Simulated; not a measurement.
How far is PAW off for AgF₂?

```yaml
crystal:
  lattice:
    - [3.34000, 0.00000, 0.00000]
    - [0.00000, 4.57000, 0.00000]
    - [-2.89432, 0.00000, 4.62859]
  atoms:
    - { symbol: Ag, position: [0.00000, 0.50000, 0.50000] }
    - { symbol: Ag, position: [0.00000, 0.00000, 0.00000] }
    - { symbol: F, position: [0.27000, 0.80000, 0.80000] }
    - { symbol: F, position: [0.73000, 0.30000, 0.70000] }
    - { symbol: F, position: [0.73000, 0.20000, 0.20000] }
    - { symbol: F, position: [0.27000, 0.70000, 0.30000] }
```

Atoms are numbered in the order listed.

The geometry is COD entry 1509319, unchecked; take it as a test cell.

All numbers are computed: DFT, PBE, PAW with the program's default frozen-core files, scalar-relativistic; DFT, PBE, all-electron PAW with datasets made for the crystal, scalar-relativistic; DFT, PBE, all-electron LAPW, scalar-relativistic.

For PAW: a Γ-centred 7×5×5 k mesh, Fermi–Dirac smearing of 0.01 eV, cutoff 420 eV, no spin polarisation; the mesh is coarse along some axis. The crystal-made all-electron datasets (AE datasets) take a cutoff of 560 eV at this cell. LAPW targets a basis error of 0.5 meV/atom. The runs share mesh, smearing and spin set-up. Plane-wave (PAW) pressures include the program's estimate of the Pulay term.

Stress and pressure are positive in compression.

Levels count from the Fermi level.

```csv
quantity,PAW,AE datasets,LAPW
pressure (GPa),41.85,41.90,41.89
stress xx (GPa),45.22,45.25,45.24
stress yy (GPa),39.65,39.70,39.69
stress zz (GPa),40.69,40.75,40.74
stress xz (GPa),-6.62,-6.65,-6.65
"force on F3, x (eV/Å)",0.622,0.625,0.624
highest filled level at C2 (eV),-0.137,-0.134,-0.134
lowest empty level at C2 (eV),8.851,8.840,8.840
highest filled level at B (eV),-0.894,-0.909,-0.909
lowest empty level at B (eV),0.020,0.022,0.022
highest filled level at Γ (eV),-0.167,-0.174,-0.174
lowest empty level at Γ (eV),1.223,1.226,1.226
```

PAW's pressure differs from the LAPW value by -0.04 GPa. Datasets made for the crystal and LAPW share parts of one code, so their agreement isn't an independent check.

Time and hardware: 3 timed runs behind this (inputs of 6 atoms) took 23 to 74 s of wall time each, on 2 threads (processor not recorded). The program was a development build.
